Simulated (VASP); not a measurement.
Sn7Ir8 (a cell with a defect), 15 atoms in the cell. The cell holds a defect, 15 atoms: a = 7.967 Å, b = 7.967 Å, c = 5.561 Å, α = 90.00°, β = 90.00°, γ = 120.00°. 

```yaml
Program: VASP 6.6.1
Task: single point
Functional: PBE
Potentials_or_basis: VASP PAW PBE potentials, release 64 (Sn_d, Ir)
Cutoff: 520 eV
k_mesh: 2 × 2 × 3
Occupations: fermi-dirac, width 0.05 eV
Spin: no spin polarisation
Dipole_correction: no
Further_INCAR_settings: LREAL = Auto; ALGO = Fast; EDIFF = 1e-06; NBANDS = 98
```

Potentials or basis: VASP PAW PBE potentials, release 64 (Sn_d, Ir).

Run with:

```console
$ cat potpaw_PBE.64/Sn_d/POTCAR potpaw_PBE.64/Ir/POTCAR > POTCAR
$ mpirun -np 1 vasp_std > vasp.out
```

Hardware: 1 thread of AMD EPYC 9R45 96-Core Processor (Zen 5), on a shared host.

Problem. Estimate the wall time of this run.

Solution. Wall time 5.9 min on 1 thread of AMD EPYC 9R45 96-Core Processor (Zen 5) (shared host), peak memory 0.43 GiB. Counts: scf iterations 19, k points 8.
